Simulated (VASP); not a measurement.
A calculation with VASP 6.6.1 of SnS2 (Berndtite-2T) (ASE script, Cartesian positions):

File run.py:

```python
from ase.calculators.vasp import Vasp
from ase.dft.bandgap import bandgap
from ase.io import read

atoms = read('SnS2.xyz')
calc = Vasp(
    directory='calc',
    xc='pbe',
    pp='PBE',
    setups='gw',
    prec='Accurate',
    encut=550,
    ediff=1e-06,
    ismear=0,
    sigma=0.05,
    lreal=False,
    lasph=True,
    nelm=60,
    algo='Normal',
    isif=2,
    lwave=False,
    lcharg=True,
    lelf=True,
    lvhar=True,
    kpts=[8, 8, 5],
    gamma=True,
    nbands=20,
)
atoms.calc = calc

print('energy (eV):', atoms.get_potential_energy())
print('free energy (eV):', atoms.get_potential_energy(force_consistent=True))
print('forces (eV/A):')
print(atoms.get_forces())
print('stress (eV/A^3, Voigt):', atoms.get_stress())
print('Fermi level (eV):', calc.get_fermi_level())
gap, top, bottom = bandgap(calc)
print('band gap (eV):', gap, 'from (spin, k, band)', top, 'to', bottom)
```

SnS2.xyz

```xyz
3
Lattice="3.6390000000 0.0000000000 0.0000000000 -1.8195000000 3.1514664444 0.0000000000 0.0000000000 0.0000000000 5.8680000000" Properties=species:S:1:pos:R:3 pbc="T T T"
Sn     0.0000000000      0.0000000000      0.0000000000
S      1.8195000002      1.0504888147      4.4010000000
S     -0.0000000002      2.1009776297      1.4670000000
```

Potentials or basis: VASP PAW PBE potentials, release 64 (Sn_d_GW, S_GW).

Run with:

```sh
$ python run.py
```

**Question.** Write the same calculation in another form: native input, structure from a POSCAR.

**Answer.** As run:

The input INCAR:

```
SYSTEM = SnS2
PREC = Accurate
ENCUT = 550
EDIFF = 1E-6
ISMEAR = 0
SIGMA = 0.05
LREAL = .False.
LASPH = .True.
NELM = 100
ALGO = Normal
ISIF = 2
LWAVE = .False.
LCHARG = .False.
GGA = PE
```

The input KPOINTS:

```
Automatic mesh
0
Gamma
  8 8 5
  0 0 0
```

The input POSCAR:

```
SnS2
3.639
    1.000000000000      0.000000000000      0.000000000000
   -0.500000000000      0.866025403792      0.000000000000
    0.000000000000      0.000000000000      1.612530915087
Sn S
1 2
Direct
    0.0000000000      0.0000000000      0.0000000000
    0.6666666667      0.3333333333      0.7500000000
    0.3333333333      0.6666666667      0.2500000000
```

Potentials or basis: VASP PAW PBE potentials, release 64 (Sn_d_GW, S_GW).

Run with:

```sh
$ cat potpaw_PBE.64/Sn_d_GW/POTCAR potpaw_PBE.64/S_GW/POTCAR > POTCAR
$ mpirun -np 1 vasp_std > vasp.out
```

Both were run:

|  | ASE script, Cartesian positions | native input, structure from a POSCAR |
| --- | --- | --- |
| Pressure | 4.2 GPa | 4.2 GPa |
| Largest force | 0.245 eV/Å | 0.244 eV/Å |
| Band gap on the k mesh | 1.46 eV, indirect (least direct gap 1.95 eV) | 1.46 eV, indirect (least direct gap 1.95 eV) |

Keys that steer only the numerical path or the files written may differ.

Caveat: spin-orbit coupling is left out, which moves the levels of the heavy elements; an odd mesh through Γ misses points on the zone boundary, where band edges often lie; this functional lacks dispersion, which binds the layers, so the pressure and a relaxed spacing across them are unreliable.

Time and hardware: of two timed runs behind this (PBE single point; inputs of 3 atoms), the shorter took 50 s of wall time and the longer 65 s, on one MPI rank of Intel Xeon Platinum 8488C (Sapphire Rapids). The hosts were shared, so the times are rough.
